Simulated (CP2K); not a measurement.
Wanted: the native input for a CP2K 2026.2 run.

```
Task                     : relaxation of cell and atoms
Functional               : PBE
Potentials or basis      : POTENTIAL_UZH In GTH-PBE-q13, P GTH-PBE-q5; DZVP-MOLOPT-PBE-GTH basis
Density cutoff           : 6123 eV
k mesh                   : 6 × 6 × 6
Occupations              : fermi-dirac, width 0.05 eV
Spin                     : no spin polarisation
Target pressure          : 5 GPa
SCF solver               : diagonalisation with k points
Quickstep method         : GPW
EPS_DEFAULT              : 1.0E-9
EPS_SCF                  : 1.0E-6
MAX_SCF                  : 100
SCF_GUESS                : ATOMIC
Mesh centred on Gamma    : yes
CHOLESKY                 : OFF
EPS_EIGVAL               : 1.0E-7
MIXING METHOD            : BROYDEN_MIXING
MIXING ALPHA             : 0.4
NBUFFER                  : 8
NGRIDS                   : 4
EXTRAPOLATION            : USE_PREV_P
Basis sets               : In DZVP-MOLOPT-PBE-GTH-q13, P DZVP-MOLOPT-PBE-GTH-q5
Potentials               : In GTH-PBE-q13 of POTENTIAL_UZH, P GTH-PBE-q5 of POTENTIAL_UZH
ADDED_MOS                : [10]
Optimiser                : BFGS
Most steps               : 40
KEEP_SPACE_GROUP         : yes
Force threshold (eV/A)   : 0.03 eV/Å
PRESSURE_TOLERANCE (bar) : 200 bar
Target pressure (GPa)    : 5 GPa
REL_CUTOFF (Ry)          : 60 Ry
MIXING BETA (1/bohr)     : 1.5 1/bohr
CUTOFF of the grids      : 450 Ry
```

Crystal: InP.

```
In P
1.0
     4.14435    0.00000    0.00000
     2.07218    3.58911    0.00000
     2.07218    1.19637    3.38385
In P
1 1
Direct
  0.00000 0.00000 0.00000
  0.75000 0.75000 0.75000
```

One way to write it, as run:

inp_vcrelax.inp

```
&GLOBAL
  PROJECT inp_vcrelax
  RUN_TYPE CELL_OPT
  PRINT_LEVEL LOW
&END GLOBAL
&FORCE_EVAL
  METHOD QS
  STRESS_TENSOR ANALYTICAL
  &DFT
    BASIS_SET_FILE_NAME BASIS_MOLOPT_UZH
    POTENTIAL_FILE_NAME POTENTIAL_UZH
    &MGRID
      CUTOFF 450
      REL_CUTOFF 60
      NGRIDS 4
    &END MGRID
    &QS
      METHOD GPW
      EPS_DEFAULT 1.0E-9
      EXTRAPOLATION USE_PREV_P
    &END QS
    &KPOINTS
      SCHEME MONKHORST-PACK 6 6 6
      GAMMA_CENTERED T
    &END KPOINTS
    &SCF
      SCF_GUESS ATOMIC
      EPS_SCF 1.0E-6
      MAX_SCF 100
      ADDED_MOS 10
      CHOLESKY OFF
      EPS_EIGVAL 1.0E-7
      &DIAGONALIZATION ON
        ALGORITHM STANDARD
      &END DIAGONALIZATION
      &MIXING ON
        METHOD BROYDEN_MIXING
        ALPHA 0.4
        BETA 1.5
        NBUFFER 8
      &END MIXING
      &SMEAR ON
        METHOD FERMI_DIRAC
        ELECTRONIC_TEMPERATURE [K] 580.226
      &END SMEAR
    &END SCF
    &XC
      &XC_FUNCTIONAL PBE
      &END XC_FUNCTIONAL
    &END XC
    &PRINT
      &KPOINTS ON
      &END KPOINTS
      &MULLIKEN ON
        &EACH
          CELL_OPT 0
        &END EACH
        ADD_LAST NUMERIC
      &END MULLIKEN
      &MO ON
        ENERGIES T
        OCCUPATION_NUMBERS T
        &EACH
          QS_SCF 0
          CELL_OPT 0
        &END EACH
        ADD_LAST NUMERIC
      &END MO
      &LOWDIN ON
        &EACH
          CELL_OPT 0
        &END EACH
        ADD_LAST NUMERIC
      &END LOWDIN
      &HIRSHFELD ON
        SHAPE_FUNCTION DENSITY
        &EACH
          CELL_OPT 0
        &END EACH
        ADD_LAST NUMERIC
      &END HIRSHFELD
    &END PRINT
  &END DFT
  &SUBSYS
    &CELL
      ABC 4.1443528445 4.1443528445 4.1443528445
      ALPHA_BETA_GAMMA 59.9999999996 59.9999999995 59.9999999995
      PERIODIC XYZ
    &END CELL
    &COORD
      In  0.0000000000 0.0000000000 0.0000000000
      P   6.2165292668 3.5891148456 2.5378874458
    &END COORD
    &KIND In
      BASIS_SET DZVP-MOLOPT-PBE-GTH-q13
      POTENTIAL GTH-PBE-q13
    &END KIND
    &KIND P
      BASIS_SET DZVP-MOLOPT-PBE-GTH-q5
      POTENTIAL GTH-PBE-q5
    &END KIND
    &PRINT
      &ATOMIC_COORDINATES ON
      &END ATOMIC_COORDINATES
      &CELL ON
      &END CELL
    &END PRINT
  &END SUBSYS
  &PRINT
    &FORCES ON
    &END FORCES
    &STRESS_TENSOR ON
    &END STRESS_TENSOR
  &END PRINT
&END FORCE_EVAL
&MOTION
  &CELL_OPT
    OPTIMIZER BFGS
    MAX_ITER 40
    MAX_FORCE [eV*angstrom^-1] 0.03
    RMS_FORCE [eV*angstrom^-1] 0.03
    MAX_DR 1.0E-2
    RMS_DR 1.0E-2
    EXTERNAL_PRESSURE [bar] 50000.0
    PRESSURE_TOLERANCE [bar] 200
    KEEP_SPACE_GROUP T
  &END CELL_OPT
  &PRINT
    &TRAJECTORY ON
    &END TRAJECTORY
    &CELL ON
    &END CELL
    &FORCES ON
    &END FORCES
    &STRESS ON
    &END STRESS
    &RESTART OFF
    &END RESTART
    &RESTART_HISTORY OFF
    &END RESTART_HISTORY
  &END PRINT
&END MOTION
```

Potentials or basis: POTENTIAL_UZH In GTH-PBE-q13, P GTH-PBE-q5; DZVP-MOLOPT-PBE-GTH basis.

Command:

```console
$ OMP_NUM_THREADS=1 cp2k.psmp -i inp_vcrelax.inp -o inp_vcrelax.out
```

Results of the run:

```json
{
 "Relaxed volume": "24.86 Å³/atom",
 "Relaxed cell": "a = 4.131 Å, b = 4.131 Å, c = 4.131 Å, α = 59.86°, β = 59.89°, γ = 59.89°",
 "Space group after relaxing (to 0.05 Å)": "F-43m (No. 216)",
 "Energy change on relaxing (the enthalpy is what falls)": "+8.8 meV/atom",
 "Ionic steps": "5",
 "Pressure after relaxing": "5.0 GPa",
 "Band gap on the k mesh": "0.77 eV, direct",
 "Mulliken charges": "In +0.28; P -0.28 e",
 "Hirshfeld charges": "In +0.23; P -0.23 e"
}
```

Caveat: Mulliken charges move with the basis; spin-orbit coupling is left out, which moves the levels of the heavy elements; the basis of atomic orbitals isn't converged, which shifts pressures, moduli and gaps; the run breaks the cell's symmetry a little.

Wall time 3.1 min on 1 thread of Arm Neoverse N1, with other jobs on the host, peak memory 0.3 GiB.
